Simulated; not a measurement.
# ZrTiN2 (R-3m): further runs

The runs below take ZrTiN2 through relaxation of cell and atoms, with PBEsol.

Program: an electronic-structure code. These are calculated values, not measurements. Logs are shortened: lines on timing, memory, paths and dates and some standing lists are left out, and cuts for length are marked.

### 1 Starting point

The structure is trigonal, space group R-3m (No. 166). Conventional cell: a = 3.148 Å, b = 3.148 Å, c = 15.354 Å, α = 90.00°, β = 90.00°, γ = 120.00°. Zr (site symmetry -3m) is surrounded by 6 N at 2.28 Å. Ti (site symmetry -3m) is surrounded by 6 N at 2.17 Å. N (site symmetry 3m) is surrounded by 3 Ti at 2.17 Å and 3 Zr at 2.28 Å.

The cell comes from a database or a generator and needn't be the stable form of this composition.

### 2 Relaxation of cell and atoms, PBEsol, target pressure 5 GPa, at which the enthalpy is minimised

input.yaml reads:

```yaml
crystal:
  lattice:
    - [1.5739121241, 0.9086985885, 5.1181518042]
    - [-1.5739121241, 0.9086985885, 5.1181518042]
    - [0.0, -1.8173971771, 5.1181518042]
  atoms:
    - { symbol: Zr, position: [0.5, 0.5, 0.5] }
    - { symbol: Ti, position: [0.0, 0.0, 0.0] }
    - { symbol: "N", position: [0.256326, 0.256326, 0.256326] }
    - { symbol: "N", position: [0.743674, 0.743674, 0.743674] }
hamiltonian:
  xc: pbesol
  pseudopotentials: { kind: paw }
kpoints:
  mp_grid: { grid: [10, 10, 10] }
scf:
  occupations: { method: fermi_dirac, width: 0.05 }
output:
  forces: true
  stress: true
  eigenvalues: true
relax:
  f_tol: 0.01
  max_steps: 40
  cell: { stress_tol: 0.05, p_target: 5.0 }
```

Potentials or basis: built-in PAW.

On the command line:

```bash
> dft run input.yaml --threads 2 --pin off --max-ram 5632MiB --backend cpu --events-out ev --progress --plain --runs-dir out
```

What it wrote:

```text
Warning: RAYON_NUM_THREADS=2 ignored (pool sized by the plan → 2); use --threads N
basis.fft_grid_basis auto: the FFT boxes are laid along the combinations [[1, 0, -1], [0, 1, -1], [0, 0, 1]] of the cell's own vectors, 3.148, 3.148 and 5.431 Å long. The dense box has 24×24×40 points. Along the cell's own vectors, as sized, it would have 40×40×40, 2.78 times as many. Of the 12 symmetry operations that the crystal satisfies within crystal.symmetry.tolerance (time reversal apart; of a slab, those that keep its plane) the dense box along the cell's own vectors carries 12, and the one as laid loses 8 of those. basis.fft_grid_basis: typed keeps the cell's own vectors: state it where this run's energies or levels are differenced outside the engine with another run's, or held beside a run that keeps those vectors.
Engine: dft, aarch64-unknown-linux-gnu
Pseudopotentials: kind: paw
Pseudopotential: Zr, paw, valence charge 12, recommended cutoff 420 eV (normal), Zr.paw
Pseudopotential: Ti, paw, valence charge 12, recommended cutoff 420 eV (normal), Ti.paw
Pseudopotential: N, paw, valence charge 5, recommended cutoff 420 eV (normal), N.paw
Functional definition: PBEsol
  exchange = pbesol_x
  correlation = pbesol_c
Crystal: 4 atoms, lattice volume = 43.920 Å³
Basis set: ecut = 420 eV, 845 PW (Γ), FFT grids on a1−a3, a2−a3, a3, exchange–correlation on 48×48×80 points (8 copies of the dense FFT grid, shifted against one another)
Bands: 21, of which v1, the nominal top of the filled ones, is band 17 counted from 1 (16 counted from 0)
Symmetry: 12 space group operations
Space group: R-3m (ITA 166), of the structure as read, at distance tolerance 3.5e-5 Å
k-points: 116 of 1000
Non-local potential: Zr, projectors of the file, l = 0: 3, l = 1: 2, l = 2: 2, l = 3: 2
Non-local potential: Ti, projectors of the file, l = 0: 3, l = 1: 2, l = 2: 3, l = 3: 1
Non-local potential: N, projectors of the file, l = 0: 2, l = 1: 2, l = 2: 1
PAW form: soft (Blöchl's): semilocal exchange-correlation on the pseudo side does not see the compensation charge
PAW frozen core: Zr, regenerated for the run's functional, and the local potential with it (the file was generated under x = pbe(κ = 0.804, μ = 0.2195149727645171), c = pbe(β = 0.06672455060314922))
PAW frozen core: Ti, regenerated for the run's functional, and the local potential with it (the file was generated under x = pbe(κ = 0.804, μ = 0.2195149727645171), c = pbe(β = 0.06672455060314922))
PAW frozen core: N, regenerated for the run's functional, and the local potential with it (the file was generated under x = pbe(κ = 0.804, μ = 0.2195149727645171), c = pbe(β = 0.06672455060314922))
PAW one-centre angular grid: Zr, 590 points (default); XC on 64 Gauss nodes
PAW one-centre angular grid: Ti, 590 points (default); XC on 64 Gauss nodes
PAW one-centre angular grid: N, 110 points (default); XC on 64 Gauss nodes
Initial density: superposition of atomic densities (neutral atoms: chi_scale 0, normalization atom), corrected by the library's trained network
Initial wavefunctions: pseudopotential atomic-orbital guess
Functional: x = pbesol(κ = 0.804, μ = 0.12345679012345678), c = pbesol(β = 0.046)
SCF iter   1: F=—  HF=-7366.967515 eV  |F-HF|=—  |Δ(HF+E_count)|=         —  Δρ=1.36e-2  dr2=1.02e-1  ethr=1.77e-3  ⟨swp⟩=4.6  Hψ=10406  notcnv=0
preconditioner: auto → Kerker (q_TF=auto, 2.614 Å⁻¹)  [metal: Δε(μ)=0.037 eV  Ē_g=8.311 eV  σ=0.050 eV  W_gap=0.18  n_scr=16 (ndim 8)  ℏωp=23.8 eV  f_vac=0.000  D(μ)=1.26/eV (n_scr^D=2)]
SCF iter   2: F=—  HF=-7366.948227 eV  |F-HF|=—  |Δ(HF+E_count)|=   1.93e-2  Δρ=4.44e-3  dr2=1.36e-2  ethr=2.99e-4  ⟨swp⟩=2.0  Hψ=3764  notcnv=0
SCF iter   3: F=—  HF=-7366.945924 eV  |F-HF|=—  |Δ(HF+E_count)|=   2.30e-3  Δρ=1.01e-3  dr2=5.84e-4  ethr=4.00e-5  ⟨swp⟩=2.0  Hψ=3527  notcnv=0
SCF iter   4: F=—  HF=-7366.945864 eV  |F-HF|=—  |Δ(HF+E_count)|=   5.93e-5  Δρ=1.17e-4  dr2=5.71e-6  ethr=1.72e-6  ⟨swp⟩=2.2  Hψ=3077  notcnv=0
SCF iter   5: F=—  HF=-7366.945866 eV  |F-HF|=—  |Δ(HF+E_count)|=   1.90e-6  Δρ=3.43e-5  dr2=7.27e-7  ethr=1.68e-8  ⟨swp⟩=2.4  Hψ=3912  notcnv=0
SCF iter   6: F=-7366.945866 eV  HF=-7366.945866 eV  |F-HF|=6.87e-8  |Δ(HF+E_count)|=   1.60e-7  Δρ=9.70e-6  dr2=8.94e-8  ethr=2.94e-10  ⟨swp⟩=5.3  Hψ=10176  notcnv=0
SCF 1 converged in 6 iterations: F = -7366.945866 eV  dr2 = 8.94e-8
relax step   1: F+E_penalty+E_count = -7366.94586591 eV  Δ(F+E_penalty+E_count) = +0.000e0 eV  max|allowed force component| = 2.016e-1 eV/Å  Δτ_max = 0.0000 Å  P = -10.355 GPa  Ω = 43.920 Å³  (6 SCF iters, dr2 threshold 1.00e-7 eV, accepted)
[... 7 lines left out ...]
relax step   8: F+E_penalty+E_count = -7366.99367052 eV  Δ(F+E_penalty+E_count) = +7.457e-4 eV  max|allowed force component| = 8.446e-5 eV/Å  Δτ_max = 0.0002 Å  P = +4.996 GPa  Ω = 41.474 Å³  energy of the carried Pulay correction = +7.570e-5 eV  (6 SCF iters, dr2 threshold 9.96e-8 eV, accepted)
[... 14 lines left out ...]
relax step   9: F+E_penalty+E_count = -7366.99356864 eV  Δ(F+E_penalty+E_count) = +1.019e-4 eV  max|allowed force component| = 5.483e-5 eV/Å  Δτ_max = 0.0000 Å  P = +4.995 GPa  Ω = 41.474 Å³  stress off target by 5.74e-3 GPa  SCF on the basis re-selected at this cell (its energy is not comparable with the rows above)  (7 SCF iters)
basis re-selected at this cell: Δ(F+E_penalty+E_count) = +1.019e-4 eV, ΔP = -0.002 GPa vs the last step (what re-selecting the basis moved, of the pressure what is left beyond the Pulay correction that the steps carried, after the strain that the cell walked since its last selection, with what the two solves' SCF thresholds leave and, on support functions, any second-order correction that the steps lacked; it is no measure of the basis error at this ecutwfc). This SCF's stress stands 5.74e-3 GPa from its target on what of the cell is left free (relax.cell.stress_tol is 5.00e-2 GPa) and its largest allowed force component is 5.48e-5 eV/Å (relax.f_tol is 1.00e-2 eV/Å): within both
SCF converged after 7 iterations
Free energy (F): -7366.993569 eV
Harris-Foulkes:  -7366.993569 eV  (|F-HF|=1.82e-12)
Internal energy: -7366.983149 eV  (E = F + TS)
E sigma→0 (E₀):  -7366.988359 eV
Entropy (-TS):   -0.010420 eV (-2.605 meV/atom)
Fermi energy:    18.000904 eV
--- Per-component energies (eV) ---
  E_band       = -93.994217
  E_kinetic    = 877.710109
  E_local      = -1385.552963  (includes V_loc(G=0)·N_el)
  E_nonlocal   = 177.747604
  E_hartree    = 498.250018
  E_xc         = -382.449979
  E_vxc        = -472.248272  (∫ρ·V_xc dr)
  E_paw        = -4166.094319  (= ΣΔE_a)
  E_vpaw       = -288.151024  (= ΣTr[D̂ρ^β])
  E_aug_tail   = 0.000292  (compensation charges beyond the density's cutoff)
  E_ewald      = -2986.955214
  E_core_change = 0.361302  (= ΣΔE_core)
  E_smearing   = -0.010420  (= −TS)
  E_closure    = 0.000000  (closes the sum)
  Σ components = -7366.993569   (vs F -7366.993569, Δ=0.00e0)
--- Forces (eV/Å), atoms counted from 1 ---
  atom   1  Zr    -0.00000000     0.00000000    -0.00000000
  atom   2  Ti     0.00000000     0.00000000     0.00000000
  atom   3  N      0.00000000     0.00000000    -0.00005483
  atom   4  N     -0.00000000    -0.00000000     0.00005483
  max |Σ_I F_I| component: 1.81e-19 eV/Å
--- Stress (GPa, compression-positive) ---
        4.994258       0.000000       0.000000
        0.000000       4.994258      -0.000000
       -0.000000      -0.000000       4.995714
  P = ⅓ Tr σ = 4.9947 GPa (49.947 kbar)
--- Band table (eV; the first three rows and the last of 116) ---
  k-point 0: bands = ["-39.4895", "-31.1477", "-15.9644", "-15.7172", "-15.7172", "-9.5701", "-8.7520", "-8.7520", "1.2539", "3.9324", "10.0056", "12.2746", "12.2746", "15.6579", "15.6579", "15.7229", "17.4546", "17.4642", "17.4642", "19.0539", "19.0539"]
  k-point 1: bands = ["-39.4849", "-31.1316", "-15.9538", "-15.7556", "-15.7253", "-9.5432", "-8.8943", "-8.7798", "1.4514", "3.7786", "10.2703", "12.3728", "12.4053", "14.6041", "15.2281", "15.2408", "17.3707", "17.9479", "17.9744", "19.3045", "19.7114"]
  k-point 2: bands = ["-39.4728", "-31.0891", "-15.9266", "-15.8549", "-15.7466", "-9.4722", "-9.2481", "-8.8517", "1.9446", "3.4479", "10.8718", "12.6175", "12.6538", "13.0244", "14.3942", "14.5730", "17.1907", "18.7617", "18.9002", "19.4260", "19.9186"]
  k-point 115: bands = ["-39.4893", "-31.1492", "-15.9383", "-15.7171", "-15.7171", "-9.6498", "-8.7529", "-8.7529", "2.4750", "2.4897", "12.2974", "12.4511", "13.3221", "13.3221", "13.5946", "13.5946", "18.3834", "18.3834", "18.5703", "18.8361", "19.4183"]
--- Relaxed structure (7 steps of the walk, 7 accepted, 2 SCFs on fresh bases) ---
  F+E_penalty+E_count = -7366.99356864 eV   max|allowed force component| = 5.483e-5 eV/Å   (the final SCF, on the basis selected at the relaxed cell)
  cell:  # Å, volume = 41.4745 Å³
    - [1.5425139104865024, 0.8905708214317389, 5.03189866587055]
    - [-1.5425139104865024, 0.8905708214317389, 5.03189866587055]
    - [2.0322955899218983e-32, -1.7811416429126343, 5.03189866586185]
  atoms:
    - { symbol: Zr, position: [0.49999999999999994, 0.49999999999999994, 0.5000000000000001] }
    - { symbol: Ti, position: [5.60479321009654e-20, 5.604793210096579e-20, 5.604793210050882e-20] }
    - { symbol: N, position: [0.2561215416967025, 0.2561215416967025, 0.25612154169670254] }
    - { symbol: N, position: [0.7438784583032972, 0.7438784583032972, 0.7438784583032976] }
```

Run time: 34 s. Hardware: 2 threads of Arm Neoverse V1, shared host; peak memory 0.43 GiB.

Results:

```
Free energy                                            : -7366.9936 eV
Relaxed volume                                         : 10.37 Å³/atom
Relaxed cell                                           : a = 5.338 Å, b = 5.338 Å, c = 5.338 Å, α = 33.59°, β = 33.59°, γ = 33.59°
Space group after relaxing (to 0.05 Å)                 : R-3m (No. 166)
Energy change on relaxing (the enthalpy is what falls) : -11.9 meV/atom
Ionic steps                                            : 9
Pressure after relaxing                                : 5.0 GPa
Band gap on the k mesh                                 : none (metal or under the smearing width)
```

Step by step:
```
step  energy change (eV)  largest force (eV/Å)  volume (Å³)
   1              0.0000                0.2016        43.92
   2             -0.0103                0.3969        40.75
   3             -0.0563                0.0638        41.62
   4             -0.0549                0.0462        41.55
   5             -0.0532                0.0179        41.49
   6             -0.0536                0.0003        41.50
   7             -0.0485                0.0005        41.50
   8             -0.0478                0.0001        41.47
   9             -0.0477                0.0001        41.47
```

Final structure:
```
Zr Ti N
1.0
     1.54251    0.89057    5.03190
    -1.54251    0.89057    5.03190
     0.00000   -1.78114    5.03190
Zr Ti N
1 1 2
Cartesian
  0.0000 0.0000 7.5478
  0.0000 0.0000 0.0000
  0.0000 0.0000 3.8663
  0.0000 0.0000 11.2294
```

Levels at points of the mesh, in eV from the Fermi level:
```csv
k point,band 15,band 16,band 17,band 18,band 19,band 20
"(0.00, 0.00, 0.00)",-2.34,-2.28,-0.55,-0.54,-0.54,1.05
"(0.00, 0.00, -0.50)",-4.59,-4.49,-0.49,-0.39,1.80,2.02
"(0.00, -0.50, -0.50)",-3.47,-3.21,-3.11,1.69,1.92,2.52
"(-0.50, -0.50, -0.50)",-4.41,-4.41,0.38,0.38,0.57,0.84
```

Caveat: the plane-wave basis is chosen anew once the cell has moved, so the energies of steps on either side of that aren't comparable; the pressure holds a Pulay correction of +0.5 GPa for the finite cutoff; the PAW data sets come from PBE, with cores solved anew for the run's functional, which leaves a small shift of forces and pressure.

[end of part 1 of 2]
